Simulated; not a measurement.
Runs of the program on VO2. The typed cell holds 12 atoms: a = 2.933 Å, b = 7.360 Å, c = 7.415 Å, α = 88.48°, β = 80.02°, γ = 81.12°. The cell comes from a database or a generator and needn't be the stable form of this composition.

| task | level | cell | smearing | points for each segment of the path | gap on the mesh (eV) | pressure (GPa) | moment (μB) | relaxed volume (Å³/atom) | largest force (eV/Å) |
| --- | --- | --- | --- | --- | --- | --- | --- | --- | --- |
| relaxation of cell and atoms | BLYP+D4 | relaxed | fermi-dirac 0.05 eV | - | - | 0.0 | 4.00 | 12.06 | 0.01 |
| relaxation of cell and atoms | RPBE+D4 | relaxed | fermi-dirac 0.05 eV | - | - | 0.0 | 4.00 | 11.84 | - |
| single point | PBE | as given | gaussian 0.015 eV | - | none | -7.0 | 4.00 | - | 0.69 |
| band structure | revPBE | as given | fermi-dirac 0.05 eV | 10 | none | (a) | 4.00 | - | (b) |

Alike in all rows: potentials or basis built-in PAW; spin collinear, ferromagnetic start; k mesh 9 × 4 × 4; cutoff (eV) 420.

Q: Fill in the values left out.

A: (a) -4.1; (b) 0.55.

Caveats: the PAW data sets come from PBE, with cores solved anew for the run's functional, which leaves a small shift of forces and pressure (some runs); the plane-wave basis is chosen anew once the cell has moved, so the energies of steps on either side of that aren't comparable (some runs); semilocal functionals often make such compounds metallic where correlation or magnetic order opens a gap, which also shifts bond lengths (some runs).

A gap of «none» marks a metal or a gap under the smearing width.

Wall times with 12 atoms in the input: PBE single point, 2.2 min; revPBE band structure, 3 min; BLYP+D4 cell relaxation, 12 min; RPBE+D4 cell relaxation, 17 min. They ran on 4 threads of Intel Xeon at 2.5 GHz (Skylake/Cascade Lake). Launch command: `dft run input.yaml --threads 4 --pin off --max-ram 11264MiB --backend cpu --events-out ev --progress --plain --runs-dir out`. This isn't a like-for-like benchmark. The hosts were shared, so the times are rough. The program was a development build.
